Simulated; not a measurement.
Level of theory: DFT PBE, scalar-relativistic, plane waves, PAW. Cutoff 420 eV, Γ-centred meshes of about 0.25 Å⁻¹ or finer for metals and 0.3 Å⁻¹ for insulators (2π included), Gaussian smearing. No spin polarisation. Cell and atoms relax within the symmetry of the start, first on a coarse mesh.

One candidate of a structure search for K4ZnP2 was a random cell (R-3m), with a guessed size:

```cif
data_structure
_symmetry_space_group_name_H-M 'P 1'
_symmetry_Int_Tables_number 1
_cell_length_a 6.2576
_cell_length_b 6.2576
_cell_length_c 6.2576
_cell_angle_alpha 73.027
_cell_angle_beta 73.027
_cell_angle_gamma 73.027
_cell_volume 218.36
loop_
_atom_site_label
_atom_site_type_symbol
_atom_site_fract_x
_atom_site_fract_y
_atom_site_fract_z
_atom_site_occupancy
K1 K 0.50000 0.50000 0.00000 1
K2 K 0.00000 0.50000 0.50000 1
K3 K 0.50000 0.00000 0.50000 1
K4 K 0.00000 0.00000 0.00000 1
Zn1 Zn 0.50000 0.50000 0.50000 1
P1 P 0.76152 0.76152 0.76152 1
P2 P 0.23848 0.23848 0.23848 1
```

Question: What does it relax into?

Answer: It goes from R-3m at 31.2 Å³/atom to R-3m at 51.5 Å³/atom. Conventional cell: a = 10.873 Å, c = 10.570 Å. Around K on a site of symmetry 2/m lie 2 P at 3.17 Å and 2 Zn at 3.60 Å; K on a site of symmetry -3m has 2 P at 3.07 Å; Zn has 2 P at 2.22 Å and 6 K at 3.60 Å; P has 1 Zn at 2.22 Å and 4 K at 3.07–3.17 Å.

```yaml
crystal:
  lattice:
    - [5.43642, 3.13872, 3.52330]
    - [-5.43642, 3.13872, 3.52330]
    - [0.00000, -6.27744, 3.52330]
  atoms:
    - { symbol: K, position: [0.50000, 0.50000, 0.00000] }
    - { symbol: K, position: [0.00000, 0.50000, 0.50000] }
    - { symbol: K, position: [0.50000, 0.00000, 0.50000] }
    - { symbol: K, position: [0.00000, 0.00000, 0.00000] }
    - { symbol: Zn, position: [0.50000, 0.50000, 0.50000] }
    - { symbol: P, position: [0.70989, 0.70989, 0.70989] }
    - { symbol: P, position: [0.29011, 0.29011, 0.29011] }
```

Question: How far does this end lie above the lowest K4ZnP2 cell of the search, and what is that cell?

Answer: It lies 175 meV/atom above the lowest cell, into which a cell as deposited in COD also relaxes. Space group R-3m (No. 166), trigonal, a = 5.673 Å, c = 26.283 Å. K on its first site has 4 P at 3.26–3.44 Å and 6 K at 3.78–3.95 Å; K on its second site is surrounded by 3 P at 3.38 Å, 3 Zn at 3.56 Å, 3 K at 3.78 Å and 3 K at 4.29 Å; around Zn lie 2 P at 2.22 Å and 6 K at 3.56 Å; around P lie 1 Zn at 2.22 Å and 7 K at 3.26–3.44 Å. Counting K or Zn atoms around P (for each partner element, those within 1.25 times its shortest distance or 1.15 times the sum of covalent radii, where it is the nearest in units of that sum or under 1.3), the guess's end has P 5 and the lowest cell has P 8. The lowest cell has 34.9 Å³/atom and a gap of 0.95 eV on its mesh, against a gap of 0.24 eV for the guess's end.

Kohn–Sham gaps at this level usually fall short of measured ones. Small gaps are read on the mesh alone, and bands can cross between its points. The guess's end is held by its symmetry and can be a saddle point. Forms with larger cells weren't tried and may lie lower. Some candidate types were left out of the draw beforehand, so a known form may be missing.

Time and hardware: 5 of the runs behind this (inputs of 7 atoms; 1 unconverged or failed) lasted 33 to 92 s of wall time each (median 80 s), on one thread of Arm Neoverse V2. Launch command: `dft run input.yaml --threads 1 --pin off --max-ram 2560MiB --backend cpu --events-out ev --progress --plain --runs-dir out`. The hosts were shared with other jobs. The program was a development build.
